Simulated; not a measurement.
**InPt₃: computed DOS**

```cif
data_structure
_symmetry_space_group_name_H-M 'Pm-3m'
_symmetry_Int_Tables_number 221
_cell_length_a 4.0186
_cell_length_b 4.0186
_cell_length_c 4.0186
_cell_angle_alpha 90.000
_cell_angle_beta 90.000
_cell_angle_gamma 90.000
_cell_volume 64.90
loop_
_atom_site_label
_atom_site_type_symbol
_atom_site_symmetry_multiplicity
_atom_site_Wyckoff_symbol
_atom_site_fract_x
_atom_site_fract_y
_atom_site_fract_z
_atom_site_occupancy
In1 In 1 a 0.00000 0.00000 0.00000 1
Pt1 Pt 3 c 0.00000 0.50000 0.50000 1
```

The runs use the primitive cell with vectors (4.019, 0.000, 0.000), (0.000, 4.019, 0.000), (0.000, 0.000, 4.019) Å, to which the k mesh refers.

The cell is the one relaxed in the Materials Project (mp-20516), not relaxed further here; entries there can be hypothetical.

Spin polarisation is left out, and whether a magnetic state lies lower isn't shown here.

Spin–orbit coupling is left out, though it moves levels of the heavy atoms by tenths of an eV or more.

These are results of DFT, r2SCAN, all-electron LAPW, scalar-relativistic, not measurements.

The runs use a Γ-centred 10×10×10 k mesh, Fermi–Dirac smearing of 0.08 eV, basis error target 1 meV/atom, no spin polarisation.

States per eV and cell, averaged over 0.4 eV, from -10.6 to 6.8 eV, with energies (bin centres) from the Fermi level; empty bins are left out. The partial columns, the largest 3 alone, are projections on Löwdin-orthogonalised atomic shells (those that the program's projection atoms carry: the occupied ones and, for some elements, an empty d or f shell; other empty shells have no column), summed over atoms of an element. Weights on diffuse s and p shells depend on that basis and aren't pure angular character.

```json
{"E (eV)": "-10.5", "total": "0.08", "Pt 5d": "0.00", "Pt 6s": "0.05", "In 5p": "0.00"}
{"E (eV)": "-10.1", "total": "0.22", "Pt 5d": "0.00", "Pt 6s": "0.13", "In 5p": "0.02"}
{"E (eV)": "-9.7", "total": "0.30", "Pt 5d": "0.01", "Pt 6s": "0.16", "In 5p": "0.04"}
{"E (eV)": "-9.3", "total": "0.38", "Pt 5d": "0.01", "Pt 6s": "0.19", "In 5p": "0.06"}
{"E (eV)": "-8.9", "total": "0.47", "Pt 5d": "0.02", "Pt 6s": "0.22", "In 5p": "0.08"}
{"E (eV)": "-8.5", "total": "0.59", "Pt 5d": "0.05", "Pt 6s": "0.25", "In 5p": "0.10"}
{"E (eV)": "-8.1", "total": "0.81", "Pt 5d": "0.10", "Pt 6s": "0.28", "In 5p": "0.11"}
{"E (eV)": "-7.7", "total": "1.51", "Pt 5d": "0.53", "Pt 6s": "0.26", "In 5p": "0.12"}
{"E (eV)": "-7.3", "total": "0.77", "Pt 5d": "0.25", "Pt 6s": "0.14", "In 5p": "0.10"}
{"E (eV)": "-6.9", "total": "0.54", "Pt 5d": "0.14", "Pt 6s": "0.17", "In 5p": "0.14"}
{"E (eV)": "-6.5", "total": "2.12", "Pt 5d": "1.07", "Pt 6s": "0.48", "In 5p": "0.36"}
{"E (eV)": "-6.1", "total": "2.48", "Pt 5d": "1.48", "Pt 6s": "0.44", "In 5p": "0.33"}
{"E (eV)": "-5.7", "total": "2.27", "Pt 5d": "1.40", "Pt 6s": "0.42", "In 5p": "0.38"}
{"E (eV)": "-5.3", "total": "4.16", "Pt 5d": "3.39", "Pt 6s": "0.35", "In 5p": "0.34"}
{"E (eV)": "-4.9", "total": "7.15", "Pt 5d": "6.45", "Pt 6s": "0.29", "In 5p": "0.31"}
{"E (eV)": "-4.5", "total": "5.28", "Pt 5d": "4.68", "Pt 6s": "0.15", "In 5p": "0.35"}
{"E (eV)": "-4.1", "total": "5.00", "Pt 5d": "4.34", "Pt 6s": "0.18", "In 5p": "0.39"}
{"E (eV)": "-3.7", "total": "6.00", "Pt 5d": "5.41", "Pt 6s": "0.12", "In 5p": "0.37"}
{"E (eV)": "-3.3", "total": "5.68", "Pt 5d": "5.05", "Pt 6s": "0.14", "In 5p": "0.37"}
{"E (eV)": "-2.9", "total": "3.41", "Pt 5d": "2.98", "Pt 6s": "0.10", "In 5p": "0.24"}
{"E (eV)": "-2.5", "total": "4.09", "Pt 5d": "3.77", "Pt 6s": "0.10", "In 5p": "0.13"}
{"E (eV)": "-2.1", "total": "7.19", "Pt 5d": "6.87", "Pt 6s": "0.12", "In 5p": "0.10"}
{"E (eV)": "-1.7", "total": "7.42", "Pt 5d": "6.96", "Pt 6s": "0.24", "In 5p": "0.12"}
{"E (eV)": "-1.3", "total": "5.67", "Pt 5d": "5.09", "Pt 6s": "0.29", "In 5p": "0.15"}
{"E (eV)": "-0.9", "total": "3.34", "Pt 5d": "2.86", "Pt 6s": "0.12", "In 5p": "0.12"}
{"E (eV)": "-0.5", "total": "3.27", "Pt 5d": "2.43", "Pt 6s": "0.21", "In 5p": "0.13"}
{"E (eV)": "-0.1", "total": "3.32", "Pt 5d": "2.77", "Pt 6s": "0.12", "In 5p": "0.11"}
{"E (eV)": "0.3", "total": "1.54", "Pt 5d": "1.25", "Pt 6s": "0.03", "In 5p": "0.09"}
{"E (eV)": "0.7", "total": "0.24", "Pt 5d": "0.15", "Pt 6s": "0.00", "In 5p": "0.07"}
{"E (eV)": "1.1", "total": "0.41", "Pt 5d": "0.23", "Pt 6s": "0.02", "In 5p": "0.14"}
{"E (eV)": "1.5", "total": "1.42", "Pt 5d": "0.77", "Pt 6s": "0.15", "In 5p": "0.43"}
{"E (eV)": "1.9", "total": "2.06", "Pt 5d": "0.94", "Pt 6s": "0.27", "In 5p": "0.65"}
{"E (eV)": "2.3", "total": "1.34", "Pt 5d": "0.48", "Pt 6s": "0.21", "In 5p": "0.44"}
{"E (eV)": "2.7", "total": "1.24", "Pt 5d": "0.36", "Pt 6s": "0.22", "In 5p": "0.44"}
{"E (eV)": "3.1", "total": "1.08", "Pt 5d": "0.26", "Pt 6s": "0.23", "In 5p": "0.37"}
{"E (eV)": "3.5", "total": "0.96", "Pt 5d": "0.19", "Pt 6s": "0.25", "In 5p": "0.28"}
{"E (eV)": "3.9", "total": "1.34", "Pt 5d": "0.24", "Pt 6s": "0.40", "In 5p": "0.28"}
{"E (eV)": "4.3", "total": "0.93", "Pt 5d": "0.15", "Pt 6s": "0.31", "In 5p": "0.21"}
{"E (eV)": "4.7", "total": "1.33", "Pt 5d": "0.19", "Pt 6s": "0.51", "In 5p": "0.32"}
{"E (eV)": "5.1", "total": "1.60", "Pt 5d": "0.18", "Pt 6s": "0.56", "In 5p": "0.42"}
{"E (eV)": "5.5", "total": "1.36", "Pt 5d": "0.13", "Pt 6s": "0.48", "In 5p": "0.34"}
{"E (eV)": "5.9", "total": "1.30", "Pt 5d": "0.11", "Pt 6s": "0.46", "In 5p": "0.29"}
{"E (eV)": "6.3", "total": "1.26", "Pt 5d": "0.09", "Pt 6s": "0.43", "In 5p": "0.30"}
{"E (eV)": "6.7", "total": "1.19", "Pt 5d": "0.07", "Pt 6s": "0.43", "In 5p": "0.27"}
```

Question: Which of the resolved shells contributes most within 0.3 eV of the Fermi level?

Answer: Pt 5d, with 82 % of all states there; In 5s follows with 6 %.

Question: Where is the centre of the filled Pt 5d states between -14 eV and the top of the filled states?

Answer: -3.18 eV from the Fermi level.

Run time: the run behind this (4 atoms in its input) took 93 s of wall time on one thread (processor not recorded). The command was `dft run input.yaml --threads 1 --pin off --max-ram 4096MiB --backend cpu --events-out ev --progress --plain --runs-dir out`. The program was a development build.
